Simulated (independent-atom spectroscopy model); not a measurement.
# Simulated characterisation of GaHO₂

Density 5.195 g/cm³ (from a cell in the Crystallography Open Database); formula mass 103 g/mol; mass fractions Ga 67.9 %, H 1.0 %, O 31.1 %.

**Electron-excited X-ray lines.** Line intensities are computed for a thin foil, without absorption or detector efficiency. Only a fixed set of main lines is modelled (Kα, Kβ; from Sc Lℓ, Lη, Lα, Lβ1-4,6,15, Lγ1-3; from Gd Mα and Mβ, which are rough), and Siegbahn partners within 80 eV are merged at their weighted mean. Lines under 0.5 % are left out.

Conditions: 200 keV beam, spectrum up to 20 keV.

| energy (keV) | assignment | relative intensity |
| --- | --- | --- |
| 0.525 | O Kα1,2 | 100.0 |
| 0.957 | Ga Lℓ | 4.9 |
| 0.984 | Ga Lη | 2.0 |
| 1.098 | Ga Lα1,2 | 93.5 |
| 1.125 | Ga Lβ1 | 42.6 |
| 1.193 | Ga Lβ3,4 | 5.3 |
| 9.243 | Ga Kα1,2 | 86.1 |
| 10.263 | Ga Kβ1,3 | 12.1 |

**Electron mean free paths.** Computed with TPP-2M (inelastic) and free-atom Dirac partial waves (elastic, transport); the effective attenuation length for overlayers is L = λ(1 − 0.738 ω) with albedo ω = λ/(λ + λ_tr). The TPP-2M gap parameter is set to 0, which shortens the paths if the solid is an insulator. Both formulas are extrapolated above 2 keV.

TPP-2M valence count per formula unit: 16; free-electron plasmon energy 25.9 eV.

```tsv
energy (eV)	inelastic λ (nm)	elastic (nm)	transport (nm)	albedo	attenuation length (nm)
200	0.663	0.466	1.14	0.369	0.483
500	1.16	0.766	2.88	0.287	0.915
555	1.25	0.817	3.27	0.276	0.994
700	1.47	0.942	4.35	0.253	1.20
1000	1.92	1.18	6.97	0.216	1.61
1200	2.21	1.33	9.00	0.197	1.89
2000	3.29	1.88	18.7	0.150	2.93
6010	8.10	4.14	103	0.073	7.66
```

**Photoelectron survey.** Simulated without chemical shifts from Dirac-Slater cross sections, dipole angular factors and TPP-2M paths; analyser transmission is flat. The TPP-2M gap parameter is set to 0, which shortens the paths if the solid is an insulator. At this photon energy non-dipole terms are ignored and TPP-2M is extrapolated. Listed are full shells bound by more than 14 eV, with kinetic energy above 150 eV and area above 1 % of the strongest (a doublet is listed only if both partners pass the cuts on binding and kinetic energy, and then whole if its stronger partner passes 1 %); Auger lines and the 2s levels of N, O and F are left out, and shallow levels are bands in real solids.

Conditions: photon energy 9251.7 eV, 54.7° between source and analyser.

| binding energy (eV) | assignment | relative intensity |
| --- | --- | --- |
| 100.0 | Ga 3p3/2 | 8.4 |
| 103.5 | Ga 3p1/2 | 4.6 |
| 159.5 | Ga 3s | 16.7 |
| 532.0 | O 1s | 17.7 |
| 1116.4 | Ga 2p3/2 | 57.6 |
| 1143.2 | Ga 2p1/2 | 31.6 |
| 1299.0 | Ga 2s | 100.0 |

**X-ray optical constants.** Calculated from Henke scattering factors for independent atoms, n = 1 − δ + iβ; rough below about 100 eV and near edges. The attenuation length counts photoabsorption alone, and no critical angle is given where β exceeds 0.3 δ.

```
hν (eV)          δ          β  attenuation length (μm)  critical angle (°)
  91.84  4.090e-02  3.658e-02                   0.0294                   –
    137  2.412e-02  1.837e-02                   0.0392                   –
  183.3  1.633e-02  9.965e-03                   0.0540                   –
    391  4.670e-03  1.444e-03                    0.175                   –
  676.8  1.726e-03  5.299e-04                    0.275                   –
   1450  4.384e-04  1.539e-04                    0.442                   –
 2984.3  1.145e-04  1.158e-05                     2.85               0.867
 4510.8  4.956e-05  2.507e-06                     8.73               0.570
 5414.7  3.416e-05  1.265e-06                     14.4               0.474
   6390  2.437e-05  6.780e-07                     22.8               0.400
 9251.7  1.132e-05  1.646e-07                     64.8               0.273
```

The total electron density is 1.46 per Å³.
